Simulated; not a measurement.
CrN:

```xyz
2
Lattice="0.0000 2.1999 2.1999 2.1999 0.0000 2.1999 2.1999 2.1999 0.0000" Properties=species:S:1:pos:R:3 pbc="T T T"
Cr    3.2998    3.2998    3.2998
N     0.0000    0.0000    0.0000
```

The cell comes from a database or a generator and needn't be the stable form of this composition.

- Program: an electronic-structure code
- Task: relaxation of cell and atoms
- Functional: HSEsol
- Potentials or basis: built-in PAW
- Cutoff: 420 eV (not typed: the program's choice for these potentials)
- k mesh: 5 × 5 × 5
- Occupations: fermi-dirac, width 0.05 eV
- Spin: collinear spin, ferromagnetic start
- Starting moments: [3.0, 0.0] μB

At the start: volume 10.65 Å³/atom.

**Question.** How do energy, volume and symmetry change on relaxing?

**Answer.** It ends after 8 steps and the volume is 10.31 Å³/atom (-3.1 %); space group F-43m (No. 216, to 0.05 Å); moment 2.18 μB per cell.

The path:
| step | energy change (eV) | largest force (eV/Å) | volume (Å³) |
| --- | --- | --- | --- |
| 1 | 0.0000 | 0.0000 | 21.29 |
| 2 | -0.0105 | 0.0000 | 20.96 |
| 3 | -0.0134 | 0.0000 | 20.35 |
| 4 | -0.0157 | 0.0000 | 20.59 |
| 5 | -0.0157 | 0.0000 | 20.63 |
| 6 | -0.0145 | 0.0000 | 20.63 |
| 7 | -0.0145 | 0.0000 | 20.62 |
| 8 | -0.0142 | 0.0000 | 20.62 |

Final structure:
```yaml
crystal:
  lattice:
    - [0.00000, 2.17652, 2.17652]
    - [2.17652, 0.00000, 2.17652]
    - [2.17652, 2.17652, 0.00000]
  atoms:
    - { symbol: Cr, position: [0.75000, 0.75000, 0.75000] }
    - { symbol: N, position: [0.00000, 0.00000, 0.00000] }
```

Caveat: the k mesh is coarse (spacing up to 0.49 Å⁻¹), so the values aren't converged, least of all with exact exchange; the magnetic or orbital state may not be the lowest; the plane-wave basis is chosen anew once the cell has moved, so the energies of steps on either side of that aren't comparable; the pressure holds a Pulay correction of +0.5 GPa for the finite cutoff; a cell with one magnetic atom can't hold antiferromagnetic order, which such compounds often take; the PAW data sets come from PBE, with cores solved anew for the run's functional, which leaves a small shift of forces and pressure.

The HSEsol cell relaxation behind this (2 atoms in its input) needed 2.1 min of wall time on one NVIDIA H100 GPU, with 2 threads of AMD EPYC 7R13 (Zen 3). The host was shared, and the program was a development build.
